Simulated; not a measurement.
Input, command and steps of a relaxation.

```yaml
crystal:
  lattice:
    - [3.1100004305, 0.0, 0.0]
    - [-1.5550002153, 2.6933393786, 0.0]
    - [0.0, 0.0, 3.27]
  atoms:
    - { symbol: Nb, position: [0.0, 0.0, 0.0] }
    - { symbol: B, position: [0.3333333333, 0.6666666667, 0.5] }
    - { symbol: B, position: [0.6666666667, 0.3333333333, 0.5] }
basis:
  ecutwfc: 420
kpoints:
  mp_grid: { grid: [18, 18, 14] }
hamiltonian:
  xc: pbe
scf:
  occupations: { method: gaussian, width: 0.1 }
output:
  forces: true
  stress: true
  eigenvalues: true
  write_density: true
  write_potential: true
  elf: true
  volumetric_format: npy
relax:
  adjacent_minimum: "off"
  f_tol: 0.005
  max_steps: 80
  cell: { stress_tol: 0.05 }
```

```bash
dft run input.yaml --threads 1 --pin off --max-ram 2560MiB --backend cpu --events-out ev --progress --plain --runs-dir out
```

Computed with DFT PBE, scalar-relativistic, plane waves, PAW.

Of 7 frames 6 are shown, positions in Å and forces in eV/Å; the SCF threshold varies from step to step. Steps run on the plane waves of an earlier cell, with a Pulay correction in the pressure. The basis is chosen afresh for the last frame, the zero of the energies, and at times for earlier ones too; energy and pressure step there, also at an unchanged geometry.

```xyz
3
Lattice="3.1100 0.0000 0.0000 -1.5550 2.6933 0.0000 0.0000 0.0000 3.2700" Properties=species:S:1:pos:R:3:forces:R:3 pbc="T T T" step=1 free_energy_over_end_meV_per_atom=3.70 pressure_GPa=4.65
Nb    0.0000    0.0000    0.0000    0.0000    0.0000    0.0000
B     0.0000    1.7956    1.6350    0.0000    0.0000    0.0000
B     1.5550    0.8978    1.6350    0.0000    0.0000    0.0000
3
Lattice="3.1104 0.0000 0.0000 -1.5552 2.6937 0.0000 0.0000 0.0000 3.3414" Properties=species:S:1:pos:R:3:forces:R:3 pbc="T T T" step=2 free_energy_over_end_meV_per_atom=0.57 pressure_GPa=-1.44
Nb    0.0000    0.0000    0.0000    0.0000    0.0000    0.0000
B     0.0000    1.7958    1.6707    0.0000    0.0000    0.0000
B     1.5552    0.8979    1.6707    0.0000    0.0000    0.0000
3
Lattice="3.1091 0.0000 0.0000 -1.5545 2.6925 0.0000 0.0000 0.0000 3.3275" Properties=species:S:1:pos:R:3:forces:R:3 pbc="T T T" step=3 free_energy_over_end_meV_per_atom=0.22 pressure_GPa=-0.08
Nb    0.0000    0.0000    0.0000    0.0000    0.0000    0.0000
B     0.0000    1.7950    1.6637    0.0000    0.0000    0.0000
B     1.5545    0.8975    1.6637    0.0000    0.0000    0.0000
3
Lattice="3.1090 0.0000 0.0000 -1.5545 2.6924 0.0000 0.0000 0.0000 3.3268" Properties=species:S:1:pos:R:3:forces:R:3 pbc="T T T" step=4 free_energy_over_end_meV_per_atom=0.22 pressure_GPa=0.00
Nb    0.0000    0.0000    0.0000    0.0000    0.0000    0.0000
B     0.0000    1.7950    1.6634    0.0000    0.0000    0.0000
B     1.5545    0.8975    1.6634    0.0000    0.0000    0.0000
3
Lattice="3.1090 0.0000 0.0000 -1.5545 2.6924 0.0000 0.0000 0.0000 3.3268" Properties=species:S:1:pos:R:3:forces:R:3 pbc="T T T" step=5 free_energy_over_end_meV_per_atom=0.00 pressure_GPa=0.03
Nb    0.0000    0.0000    0.0000    0.0000    0.0000    0.0000
B     0.0000    1.7950    1.6634    0.0000    0.0000    0.0000
B     1.5545    0.8975    1.6634    0.0000    0.0000    0.0000
3
Lattice="3.1089 0.0000 0.0000 -1.5545 2.6924 0.0000 0.0000 0.0000 3.3272" Properties=species:S:1:pos:R:3:forces:R:3 pbc="T T T" step=7 free_energy_over_end_meV_per_atom=0.00 pressure_GPa=0.00
Nb    0.0000    0.0000    0.0000    0.0000    0.0000    0.0000
B     0.0000    1.7949    1.6636    0.0000    0.0000    0.0000
B     1.5545    0.8975    1.6636    0.0000    0.0000    0.0000
```

The run took 2 min on 1 thread of Intel(R) Xeon(R) Processor @ 2.50GHz (Skylake/Cascade Lake), on a shared host, peak memory 0.44 GiB.